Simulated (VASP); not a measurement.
Set up this calculation in VASP 6.6.1, as the native input.

```
Task                   : relaxation of cell and atoms
Functional             : LDA
Potentials or basis    : VASP PAW LDA potentials, release 64 (Zr_sv, Se)
Cutoff                 : 600 eV
k mesh                 : 6 × 8 × 4
Occupations            : gaussian, width 0.03 eV
Spin                   : no spin polarisation
Further INCAR settings : ALGO = Normal; EDIFF = 1e-06; IBRION = 2; EDIFFG = -0.01; NSW = 90; ISIF = 3
```

The structure of ZrSe3 lies in POSCAR:

```
ZrSe3
1.0
    5.4109000000      0.0000000000      0.0000000000
    0.0000000000      3.7488000000      0.0000000000
   -1.2294209091      0.0000000000      9.3636349901
Zr Se
2 6
Direct
    0.2850000000      0.2500000000      0.6560000000
    0.7150000000      0.7500000000      0.3440000000
    0.7620000000      0.2500000000      0.5540000000
    0.2380000000      0.7500000000      0.4460000000
    0.4560000000      0.2500000000      0.1740000000
    0.5440000000      0.7500000000      0.8260000000
    0.8880000000      0.2500000000      0.1690000000
    0.1120000000      0.7500000000      0.8310000000
```

These files were run (other wordings do the same):

INCAR

```
ALGO = Normal ; EDIFF = 1E-6
EDIFFG = -0.01 ; ENCUT = 600
IBRION = 2 ; ISIF = 3
ISMEAR = 0 ; KPAR = 4
LASPH = T ; LCHARG = F
LREAL = F ; LWAVE = F
NELM = 80 ; NSW = 90
PREC = Accurate ; SIGMA = 0.03
```

KPOINTS

```
k-points
0
Gamma
  6 8 4
```

Potentials or basis: VASP PAW LDA potentials, release 64 (Zr_sv, Se).

Run with:

```console
$ cat potpaw_LDA.64/Zr_sv/POTCAR potpaw_LDA.64/Se/POTCAR > POTCAR
$ mpirun -np 4 vasp_std > vasp.out
```

Results of the run:

```yaml
Relaxed_volume: 22.15 Å³/atom
Relaxed_cell: a = 5.266 Å, b = 3.666 Å, c = 9.244 Å, α = 90.00°, β = 96.82°, γ = 90.00°
Space_group_after_relaxing_to_0.05_Å: P2_1/m (No. 11)
Energy_gained_by_relaxing: 12.7 meV/atom
Ionic_steps: 51
Pressure_after_relaxing: 0.0 GPa
Largest_force_after_relaxing: 0.009 eV/Å
Band_gap_on_the_k_mesh: none (metal or under the smearing width)
```

Run time: 98 min on 4 MPI ranks on Intel(R) Xeon(R) Platinum 8375C CPU @ 2.90GHz (Ice Lake), on a shared host, peak memory 0.63 GiB a rank.
